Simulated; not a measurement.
Single points with r2SCAN, PAW, spin-restricted, at the geometries given.

**Question.** Which of them gave these results: no gap, pressure 0.5 GPa, largest force 0.00 eV/Å, largest positive Bader charge +1.53 e?
A.
InSiBr3 (500 eV, 5×5×4 mesh on the cell that ran, as a rule the primitive one, fermi-dirac 0.1 eV)
```cif
data_structure
_symmetry_space_group_name_H-M 'P3'
_symmetry_Int_Tables_number 143
_cell_length_a 6.9280
_cell_length_b 6.9280
_cell_length_c 6.9861
_cell_angle_alpha 90.000
_cell_angle_beta 90.000
_cell_angle_gamma 120.000
_cell_volume 290.39
loop_
_atom_site_label
_atom_site_type_symbol
_atom_site_symmetry_multiplicity
_atom_site_Wyckoff_symbol
_atom_site_fract_x
_atom_site_fract_y
_atom_site_fract_z
_atom_site_occupancy
In1 In 1 a 0.00000 0.00000 0.49990 1
Si1 Si 1 b 0.33333 0.66667 0.33820 1
Br1 Br 3 d 0.67330 0.66670 0.23403 1
```
B.
Ti2AgSb3 (500 eV, 9×9×4 mesh on the cell that ran, as a rule the primitive one, fermi-dirac 0.0993 eV)
```
Sb Ti Ag
1.0
     3.95668    0.00000    0.00000
     0.00000    3.95668    0.00000
     0.00000    0.00000    8.71693
Sb Ti Ag
3 2 1
Direct
  0.00000 0.50000 0.38350
  0.50000 0.00000 0.61650
  0.50000 0.50000 0.00000
  0.00000 0.50000 0.73150
  0.50000 0.00000 0.26850
  0.00000 0.00000 0.00000
```
C.
BePd (500 eV, 12×12×12 mesh on the cell that ran, as a rule the primitive one, fermi-dirac 0.0137 eV)
```
Be Pd
1.0
     2.81077    0.00000    0.00000
     0.00000    2.81077    0.00000
     0.00000    0.00000    2.81077
Be Pd
1 1
Direct
  0.00000 0.00000 0.00000
  0.50000 0.50000 0.50000
```

**Answer.** C. The others gave Ti2AgSb3: no gap, -6.2 GPa; InSiBr3: gap 2.27 eV, 0.1 GPa.

Origins: Ti2AgSb3, a known structure type with other elements, at an estimated volume; BePd, a database entry at a rescaled volume; InSiBr3, a known structure type with other elements, at an estimated volume. Caveats for one or more cells: the exchange-correlation potential is rough where the density is thin.

Timing: 3 timed runs behind this (inputs of 2 to 6 atoms) needed 12 s to 2.8 min of wall time each, on one thread (processor not recorded). The program was a development build.
